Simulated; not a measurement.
How EuCd answers to pressure

```
Eu Cd
1.0
     3.91685    0.00000    0.00000
     0.00000    3.91685    0.00000
     0.00000    0.00000    3.91685
Eu Cd
1 1
Cartesian
  1.9584 1.9584 1.9584
  0.0000 0.0000 0.0000
```

The conventional cell has a = 3.917 Å, b = 3.917 Å, c = 3.917 Å, α = 90.00°, β = 90.00°, γ = 90.00°. Eu (atom 1) has 8 Cd at 3.39 Å as nearest neighbours. Cd (atom 2) is surrounded by 8 Eu at 3.39 Å.

Structure from Materials Project entry mp-580236 (possibly hypothetical), not relaxed further.

Where the f shell is localised, expect the real compound to differ from this run without U.

The magnetic state is the one reached from the start moments; no search over orders was made, so it needn't be the ground state.

Spin–orbit coupling is left out, though it moves levels of the heavy atoms by tenths of an eV or more.

These are results of DFT, LDA, all-electron LAPW, scalar-relativistic, not measurements.

Numerical set-up: a Γ-centred 11×11×11 k mesh, Fermi–Dirac smearing of 0.05 eV, basis error target 0.25 meV/atom, spin-polarised from start moments Eu1 7 μB.

The cell is scaled evenly with fractional coordinates held.

| V/V(cell) | P (GPa) | cell moment (μB) |
| --- | --- | --- |
| 0.9750 | -3.21 | 7.030 |
| 1.0000 | -3.87 | 7.036 |
| 1.0250 | -4.42 | 7.040 |
| 1.0500 | -4.90 | 7.043 |

**Question.** From the rows at 0.9750 and 1.0250, what is the bulk modulus at the cell's volume?

**Answer.** B = −ΔP/Δln V = −[(-4.42) − (-3.21)]/0.05001 = 24.2 GPa. This is the modulus at -3.87 GPa, not at zero pressure.

**Question.** How does the moment scale with volume?

**Answer.** dln M/dln V = ln(7.040/7.030)/0.05001 = 0.03: the moment hardly moves, as with a saturated or integer moment.

**Question.** Predict the row at V/V(cell) = 0.9500. How far is a linear estimate of P off?

**Answer.** P = -2.45 GPa, moment 7.022 μB. The linear estimate P(cell) − B ln(V/V(cell)) = -2.63 GPa misses by 0.18 GPa, since the modulus grows under compression.

Time and hardware: 5 timed runs behind this (inputs of 2 atoms) took 73 to 99 s of wall time each (median 78 s), on one thread (processor not recorded). The program was a development build.
